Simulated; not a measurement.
Crystal: CuF2.

```
Cu F
1.0
     3.74701    0.00000    0.00000
     0.00000    3.74701    0.00000
     0.00000    0.00000    3.60731
Cu F
1 2
Direct
  0.00000 0.00000 0.00000
  0.00000 0.50000 0.00000
  0.50000 0.00000 0.00000
```

The cell comes from a database or a generator and needn't be the stable form of this composition.

* Program: an electronic-structure code
* Task: relaxation of cell and atoms
* Functional: PBEsol
* Dispersion: D3(BJ)-ATM
* Potentials or basis: built-in PAW
* Cutoff: 420 eV (not typed: the program's choice for these potentials)
* k mesh: 7 × 7 × 7
* Occupations: fermi-dirac, width 0.05 eV
* Spin: no spin polarisation

At the start: volume 16.88 Å³/atom.

**Question.** Where does the relaxation end?

**Answer.** It ends after 17 steps and the volume is 13.87 Å³/atom (-17.8 %); space group P4/mmm (No. 123, to 0.05 Å).

The path:
```
step  energy change (eV)  largest force (eV/Å)  volume (Å³)
   1              0.0000                0.0000        50.65
   2             -0.0265                0.0000        49.16
   3             -0.0500                0.0000        46.51
   4             -0.0532                0.0000        45.96
   5             -0.0647                0.0000        43.66
   6             -0.0638                0.0000        43.90
   7             -0.0631                0.0000        44.07
   8             -0.0528                0.0000        44.07
   9             -0.0649                0.0000        41.58
  10             -0.0640                0.0000        42.02
  11             -0.0627                0.0000        42.40
  12             -0.0577                0.0000        42.40
  13             -0.0613                0.0000        41.67
  14             -0.0607                0.0000        41.83
  15             -0.0584                0.0000        41.83
  16             -0.0594                0.0000        41.62
  17             -0.0586                0.0000        41.62
```

Final structure:
```
Cu F
1.0
     3.68301    0.00000    0.00000
     0.00000    3.68301    0.00000
     0.00000    0.00000    3.06842
Cu F
1 2
Direct
  0.00000 0.00000 0.00000
  0.00000 0.50000 0.00000
  0.50000 0.00000 0.00000
```

Caveat: the volume moved by over 15 %; the plane-wave basis is chosen anew once the cell has moved, so the energies of steps on either side of that aren't comparable; the pressure holds a Pulay correction of +0.7 GPa for the finite cutoff; an odd number of electrons without spin polarisation forces a metal; a magnetic or distorted state may lie lower; the run has no spin polarisation; pairwise dispersion overbinds metals, which lowers pressure and volume; the PAW data sets come from PBE, with cores solved anew for the run's functional, which leaves a small shift of forces and pressure.

The run behind this (3 atoms in its input) took 49 s on 2 threads of Intel Xeon at 2.5 GHz (Skylake/Cascade Lake), with a peak memory of 0.39 GiB. The command was `dft run input.yaml --threads 2 --pin off --max-ram 5632MiB --backend cpu --events-out ev --progress --plain --runs-dir out`. The host was shared with other jobs. The program was a development build.
